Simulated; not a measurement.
Relax this structure to zero stress and force, keeping its symmetry:

Space group P4/nmm:1 (No. 129). a = 3.932 Å, b = 3.932 Å, c = 6.449 Å, α = 90.00°, β = 90.00°, γ = 90.00°
| atom | site | symmetry | x | y | z |
| --- | --- | --- | --- | --- | --- |
| Mn | 2a | -4m2 | 0.0000 | 0.0000 | 0.0000 |
| Mn | 2c | 4mm | 0.5000 | 0.0000 | 0.2914 |
| Sb | 2c | 4mm | 0.5000 | 0.0000 | 0.7145 |

Level of theory: DFT PBE, scalar-relativistic, plane waves, PAW.

Plane waves to 420 eV, a k mesh through Γ of 10×10×6 on the computed 6-atom cell and Gaussian smearing (0.10 eV); collinear spin from starting moments 2.54 2.54 3.59 3.59 0 0 μB.

Q: What does it relax to?

A: The volume is unchanged to within 0.01 Å³/atom to 16.62 Å³/atom, and the energy changes by under 0.1 meV/atom. The cell ends with a moment of 11.15 μB (only this magnetic start was tried). Final structure:
```
Mn Sb
1.0
     3.93233    0.00000    0.00000
     0.00000    3.93233    0.00000
     0.00000    0.00000    6.44869
Mn Sb
4 2
Cartesian
  0.0000 0.0000 0.0000
  1.9662 1.9662 0.0000
  1.9662 0.0000 1.8791
  0.0000 1.9662 4.5696
  1.9662 0.0000 4.6075
  0.0000 1.9662 1.8412
```

The state reached may not be the lowest one. Spin-orbit coupling is left out, which matters for the bands of heavy elements. The program reads another magnetic order as possibly lower. Only parallel moments were tried here.

Timing: a run of the PBE cell relaxation behind this (6 atoms in its input) took 7.1 min (wall time) on one thread of Intel Xeon at 2.5 GHz (Skylake/Cascade Lake), with a peak memory of 0.99 GiB. Command: `dft run input.yaml --threads 1 --pin off --max-ram 2560MiB --backend cpu --events-out ev --progress --plain --runs-dir out`. The host was shared with other jobs. The program was a development build.
